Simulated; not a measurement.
Set up this calculation, as the native input.

- Task: relaxation of cell and atoms
- Functional: PBEsol
- Potentials or basis: built-in PAW
- Cutoff: 420 eV (not typed: the program's choice for these potentials)
- k mesh: 8 × 8 × 5
- Occupations: fermi-dirac, width 0.05 eV
- Spin: no spin polarisation

SnS2 (Berndtite-2T):

```xyz
3
Lattice="3.6390 0.0000 0.0000 -1.8195 3.1515 0.0000 0.0000 0.0000 5.8680" Properties=species:S:1:pos:R:3 pbc="T T T"
Sn    0.0000    0.0000    0.0000
S     1.8195    1.0505    4.4010
S     0.0000    2.1010    1.4670
```

These files were run (other wordings do the same):

input.yaml

```yaml
crystal:
  lattice:
    - [3.639, 0.0, 0.0]
    - [-1.8195, 3.1514664444, 0.0]
    - [0.0, 0.0, 5.868]
  atoms:
    - { symbol: Sn, position: [0.0, 0.0, 0.0] }
    - { symbol: S, position: [0.6666666667, 0.3333333333, 0.75] }
    - { symbol: S, position: [0.3333333333, 0.6666666667, 0.25] }
hamiltonian:
  xc: pbesol
  pseudopotentials: { kind: paw }
kpoints:
  mp_grid: { grid: [8, 8, 5] }
scf:
  occupations: { method: fermi_dirac, width: 0.05 }
output:
  forces: true
  stress: true
relax:
  f_tol: 0.01
  max_steps: 40
  cell: { stress_tol: 0.05 }
```

Potentials or basis: built-in PAW.

Run with:

```sh
$ dft run input.yaml --threads 2 --pin off --max-ram 5120MiB --backend cpu --events-out ev --progress --plain --runs-dir out
```

It gave:

The relaxed volume is 23.33 Å³/atom and the relaxed cell is a = 3.651 Å, b = 3.651 Å, c = 6.061 Å, α = 90.00°, β = 90.00°, γ = 120.00°. The space group after relaxing (to 0.05 Å) is P-3m1 (No. 164), the energy gained by relaxing is 2.0 meV/atom and the ionic steps are 7. The pressure after relaxing is 0.0 GPa and the band gap on the k mesh is 1.45 eV.

Caveat: odd divisions of the mesh miss points on the zone boundary, where band edges often lie, so the gap on the mesh can be too wide; the plane-wave basis is chosen anew once the cell has moved, so the energies of steps on either side of that aren't comparable; spin-orbit coupling is left out, which moves the levels of the heavy elements; this functional lacks dispersion, which binds the layers, so the pressure and a relaxed spacing across them are unreliable; the PAW data sets come from PBE, with cores solved anew for the run's functional, which leaves a small shift of forces and pressure.

Wall time 7.7 s on 2 threads of Arm Neoverse V1, on a shared host, peak memory 0.36 GiB.
